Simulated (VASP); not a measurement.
The system is SrGa2H2.

```
CELL_PARAMETERS angstrom
4.39320 0.00000 0.00000
-2.19660 3.80462 0.00000
0.00000 0.00000 4.69900
ATOMIC_POSITIONS crystal
Sr 0.00000 0.00000 0.00000
Ga 0.66667 0.33333 0.53440
Ga 0.33333 0.66667 0.46560
H 0.66667 0.33333 0.89330
H 0.33333 0.66667 0.10670
```

- Program: VASP 6.6.1
- Task: single point
- Functional: PBE
- Potentials or basis: VASP PAW PBE potentials, release 64 (Sr_sv, Ga_d, H)
- Cutoff: 520 eV
- k mesh: 7 × 7 × 6
- Occupations: fermi-dirac, width 0.05 eV
- Spin: no spin polarisation

On this cell: pressure 1.1 GPa; largest force 0.119 eV/Å; band gap on the k mesh none (metal or under the smearing width).

The same run follows on a disturbed copy (atoms moved at random, drawn with an rms of 0.05 Å):

```xyz
5
Lattice="4.3932 0.0000 0.0000 -2.1966 3.8046 0.0000 0.0000 0.0000 4.6990" Properties=species:S:1:pos:R:3 pbc="T T T"
Sr    0.0115    0.0436   -0.0412
Ga    2.1572    1.2680    2.5548
Ga    0.0308    2.5423    2.2343
H     2.2447    1.2848    4.1625
H     0.0101    2.5391    0.5295
```

**Question.** What changes?

**Answer.** The energy (extrapolated to zero smearing) moves by +12.2 meV/atom; pressure 1.7 GPa; largest force 0.865 eV/Å; band gap on the k mesh none (metal or under the smearing width).

Forces on the atoms (eV/Å):
```
Sr  -0.014 -0.123  0.216
Ga   0.463  0.044 -0.729
Ga  -0.410  0.031 -0.210
H   -0.062  0.010  0.754
H    0.022  0.037 -0.031
```

Stress tensor (GPa, compression positive):
```
 1.10 -0.37 -0.08
-0.37  1.04 -0.10
-0.08 -0.10  2.94
```

Time and hardware: of two timed runs behind this (PBE single point; inputs of 5 atoms), the shorter took 87 s of wall time and the longer 5.6 min, on one MPI rank of Intel Xeon Platinum 8259CL (Skylake/Cascade Lake). Launch command: `mpirun -np 1 vasp_std > vasp.out`. The hosts were shared, so the times are rough.
